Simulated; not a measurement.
## Settings compared: BaAu$_{2}$

Run with:

```bash
dft run input.yaml --threads 1 --pin off --max-ram 2560MiB --backend cpu --events-out ev --progress --plain --runs-dir out
```

input.yaml:

```yaml
crystal:
  lattice:
    - [4.76571852, 0.0, 0.0]
    - [-2.38285926, 4.12723724, 0.0]
    - [0.0, 0.0, 4.08617706]
  atoms:
    - { symbol: Ba, position: [0.0, 0.0, 0.0] }
    - { symbol: Au, position: [0.3333, 0.6667, 0.5] }
    - { symbol: Au, position: [0.6666, 0.3333, 0.5] }
  symmetry: { tolerance: 0.0003 }
kpoints:
  mp_grid: { grid: [4, 4, 5], shift: [0, 0, 0] }
magnetization:
  spin_polarized: false
scf:
  occupations: { method: fermi_dirac }
hamiltonian:
  pseudopotentials: { kind: paw }
  xc: r2scan
basis:
  ecutwfc: 500
output:
  forces: true
  stress: true
  eigenvalues: true
```

Origin of the cell: a database entry, scaled a little.

The smearing width isn't typed, so it takes its default of 0.1 eV.

Output of this run (shortened):

```
Warning: the atoms were moved onto the symmetric positions of the space group found under crystal.symmetry.tolerance 3.0e-4 (fractional; no operation is sought that the atoms, as they stand i […]
Pseudopotentials: kind: paw
Pseudopotential: Ba, paw, valence charge 10, recommended cutoff 500 eV (meta_gga), Ba.paw
Pseudopotential: Au, paw, valence charge 19, recommended cutoff 500 eV (meta_gga), Au.paw
Functional definition: r2SCAN
  exchange = r2scan_x(k0 = k0, k1 = k1, a1 = a1)
  correlation = r2scan_c
Crystal: 3 atoms, lattice volume = 80.372 Å³
Basis set: ecut = 500 eV, 2049 PW (Γ), exchange–correlation on 144×144×120 points (64 copies of the dense FFT grid, shifted against one another)
Bands: 29, of which v1, the nominal top of the filled ones, is band 24 counted from 1 (23 counted from 0)
Symmetry: 24 space group operations
[… 8 lines left out …]
Initial density: superposition of atomic densities (neutral atoms: chi_scale 0, normalization atom), corrected by the library's trained network
Functional: x = r2scan, c = r2scan; τ floored in thin density (d = 2e-4 eV/Å³)
SCF iter   1: F=—  HF=-32293.816862 eV  Δρ=1.08e-2  dr2=1.47e-1  dr2_τ=3.42e-2
SCF iter   2: F=—  HF=-32293.855523 eV  Δρ=3.61e-3  dr2=1.72e-2  dr2_τ=3.45e-3  defer=1
SCF iter   3: F=—  HF=-32293.854009 eV  Δρ=1.65e-3  dr2=3.51e-3  dr2_τ=1.51e-4  defer=1
SCF iter   4: F=—  HF=-32293.853581 eV  Δρ=3.62e-4  dr2=1.77e-4  dr2_τ=4.56e-6  defer=1
SCF iter   5: F=—  HF=-32293.853588 eV  Δρ=1.13e-4  dr2=1.13e-5  dr2_τ=6.06e-7  defer=1
SCF iter   6: F=—  HF=-32293.853595 eV  Δρ=1.93e-5  dr2=4.36e-7  dr2_τ=3.34e-8  defer=1
SCF iter   7: F=-32293.853595 eV  HF=-32293.853595 eV  Δρ=4.35e-6  dr2=2.65e-8  dr2_τ=1.50e-9
SCF 1 converged in 7 iterations: F = -32293.853595 eV  dr2 = 2.65e-8
SCF converged after 7 iterations
Free energy (F): -32293.853595 eV
Harris-Foulkes:  -32293.853595 eV  (|F-HF|=5.28e-9)
Internal energy: -32293.822111 eV  (E = F + TS)
E sigma→0 (E₀):  -32293.837853 eV
Entropy (-TS):   -0.031484 eV (-10.495 meV/atom)
Fermi energy:    13.411973 eV
--- Per-component energies (eV) ---
  E_band       = -734.317504
  E_kinetic    = 1384.997311
  E_local      = -5618.103539  (includes V_loc(G=0)·N_el)
  E_nonlocal   = 203.734566
  E_hartree    = 2398.678807
  E_xc         = -595.793346
  E_vxc        = -766.125283  (∫ρ·V_xc dr)
  E_paw        = -24713.485031  (= ΣΔE_a)
  E_vpaw       = -786.641906  (= ΣTr[D̂ρ^β])
  E_aug_tail   = 0.001510  (compensation charges beyond the density's cutoff)
  E_vtau       = 50.451372  (kinetic-family band-sum trace: ∫τ·v_τ [+ j·A + Jᵃ·Aᵃ] dr)
  E_ewald      = -5353.570158
  E_core_change = -0.282232  (= ΣΔE_core)
  E_smearing   = -0.031484  (= −TS)
  Σ components = -32293.853595   (vs F -32293.853595, Δ=0.00e0)
--- Forces (eV/Å), atoms counted from 1 ---
  atom   1  Ba     0.000000     0.000000     0.000000
  atom   2  Au    -0.000000    -0.000000     0.000000
  atom   3  Au     0.000000     0.000000     0.000000
  max |Σ_I F_I| component: 0.00e0 eV/Å
--- Stress (GPa, compression-positive) ---
        3.908692       0.000000       0.000000
        0.000000       3.908692       0.000000
        0.000000       0.000000       2.276482
  P = ⅓ Tr σ = 3.3646 GPa (33.646 kbar)
```

The same input was run again with these changes:

1. `magnetization` { spin_polarized: false } → { spin_polarized: true } (starts: small); typed moments: Ba1 0.2, Au2 0.2, Au3 0.2
2. `scf.algorithm` default → direct_min; `scf.n_extra_bands` default → 4
3. `basis.ecutrho_ratio` default → 9; `hamiltonian.xc` r2scan → pbe; `kpoints.mp_grid.grid` [4, 4, 5] → [6, 6, 8]
4. `scf.mixing` default → { algorithm: anderson, beta: 0.95, ndim: 1, preconditioner: none }; `scf.max_iter` default → 60

```csv
run,end,SCF iterations,P (GPa),max force component (eV/Å),moment (μB),ΔE(σ→0) (meV/atom)
base,converged,7,3.36,0.000,–,0
1,converged,18,3.36,0.000,0.00,0.00
2,converged,5,3.36,0.000,–,0.00
3,converged,9,4.68,0.000,–,–
4,converged,48,3.36,0.000,–,0.00
```

Energies are compared only where functional, datasets, charge and starting cell are the same.

Caveats of the base run: no spin-orbit coupling, though heavy elements are present; the k mesh is coarse if the cell is a metal.

Run 1: a starting moment was lost.

Time of the base run: 2.5 s on 1 thread of Intel(R) Xeon(R) 6975P-C (Granite Rapids) (shared host), peak memory 0.57 GiB, from the program's own first density.
